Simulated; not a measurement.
Crystal: GdSe.

```
CELL_PARAMETERS angstrom
0.00000 2.88550 2.88550
2.88550 0.00000 2.88550
2.88550 2.88550 0.00000
ATOMIC_POSITIONS crystal
Gd 0.00000 0.00000 0.00000
Se 0.50000 0.50000 0.50000
```

- Program: an electronic-structure code
- Task: single point
- Functional: PBEsol
- Potentials or basis: built-in PAW
- Cutoff: 420 eV (not typed: the program's choice for these potentials)
- k mesh: 8 × 8 × 8
- Occupations: fermi-dirac, width 0.05 eV
- Spin: collinear spin, ferromagnetic start
- Starting moments: [7.0, 0.0] μB

On this cell: pressure -0.6 GPa; largest force zero by symmetry; net moment 6.75 μB per cell; site moments Gd +6.75; Se -0.03 μB; band gap on the k mesh none (metal or under the smearing width).

The same run follows on a disturbed copy (atoms moved at random, drawn with an rms of 0.05 Å):

```xyz
2
Lattice="0.0000 2.8855 2.8855 2.8855 0.0000 2.8855 2.8855 2.8855 0.0000" Properties=species:S:1:pos:R:3 pbc="T T T"
Gd   -0.0115    0.0271   -0.0113
Se    2.8936    2.8947    2.8863
```

Task: What does the disturbed cell give?

Result: The energy (extrapolated to zero smearing) moves by +1.5 meV/atom; pressure -0.5 GPa; largest force 0.203 eV/Å; net moment 6.75 μB per cell; site moments Gd +6.75; Se -0.03 μB; band gap on the k mesh none (metal or under the smearing width).

Forces in eV/Å, atoms in the order of the input:
```
Gd   0.136 -0.125  0.084
Se  -0.136  0.125 -0.084
```

Caveats: spin-orbit coupling is left out, which moves the levels of the heavy elements; a cell with one magnetic atom can't hold antiferromagnetic order, which such compounds often take; without U or exact exchange the f levels are misplaced, which can shift volumes; the PAW data sets come from PBE, with cores solved anew for the run's functional, which leaves a small shift of forces and pressure.

Timing: of two timed runs behind this (PBEsol single point; inputs of 2 atoms), the shorter needed 5.7 s of wall time and the longer 48 s, on 2 threads of Arm Neoverse V1. Launch command: `dft run input.yaml --threads 2 --pin off --max-ram 5632MiB --backend cpu --events-out ev --progress --plain --runs-dir out`. The hosts were shared, so the times are rough. The program was a development build.
